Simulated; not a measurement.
The system is LuNi2B2C.

```
CELL_PARAMETERS angstrom
-1.73301 1.73301 5.27319
1.73301 -1.73301 5.27319
1.73301 1.73301 -5.27319
ATOMIC_POSITIONS crystal
Lu 0.00000 0.00000 0.00000
Ni 0.25000 0.75000 0.50000
Ni 0.75000 0.25000 0.50000
C 0.50000 0.50000 0.00000
B 0.64098 0.64098 0.00000
B 0.35902 0.35902 0.00000
```

The cell is a database's computed one.

Alike in all runs: program unnamed; functional PBE; potentials or basis built-in PAW; cutoff 420 eV (not typed: the program's choice for these potentials); k mesh 9 × 9 × 9; occupations fermi-dirac, width 0.05 eV.

The same cell was started in several ways:

```tsv
start	free energy over the lowest (meV/atom)	net moment (μB)	site or absolute moments (μB)	gap
collinear spin, ferromagnetic start of up to 0.5 μB; fixed moment 1	22.0	1.00	Lu +0.04; Ni +0.30; C +0.02; B +0.02	-
collinear spin, ferromagnetic start of up to 0.75 μB; fixed moment 1.5	59.6	1.50	Lu +0.07; Ni +0.43; C +0.05; B +0.03	-
collinear spin, ferromagnetic start of up to 2 μB; fixed moment 4	512.3	4.00	Lu +0.21; Ni +1.03; C +0.17; B +0.08	-
collinear spin, ferromagnetic start of up to 1 μB; fixed moment 2	112.2	2.00	Lu +0.09; Ni +0.56; C +0.06; B +0.04	-
collinear spin, ferromagnetic start of up to 0.25 μB; fixed moment 0.5	3.9	0.50	Lu +0.02; Ni +0.15; C +0.01; B +0.01	-
collinear spin, program default start; fixed moment 0	0.0	0.00	-	-
collinear spin, ferromagnetic start of up to 1.25 μB; fixed moment 2.5	182.0	2.50	Lu +0.12; Ni +0.69; C +0.08; B +0.05	-
collinear spin, ferromagnetic start of up to 1.5 μB; fixed moment 3	269.8	3.00	Lu +0.15; Ni +0.80; C +0.10; B +0.06	-
```

All polarised runs hold their moment fixed, so the table maps the energy against it. A still lower state may exist.

Caveats: spin-orbit coupling is left out, which moves the levels of the heavy elements; the total moment is fixed, so each spin has its own Fermi level.

Run times: 7 timed runs behind this (PBE single point; inputs of 6 atoms) needed 11 to 28 s of wall time each (median 21 s), on 2 threads of Arm Neoverse V2. Launch command: `dft run input.yaml --threads 2 --pin off --max-ram 5632MiB --backend cpu --events-out ev --progress --plain --runs-dir out`. The hosts were shared, and the program was a development build.
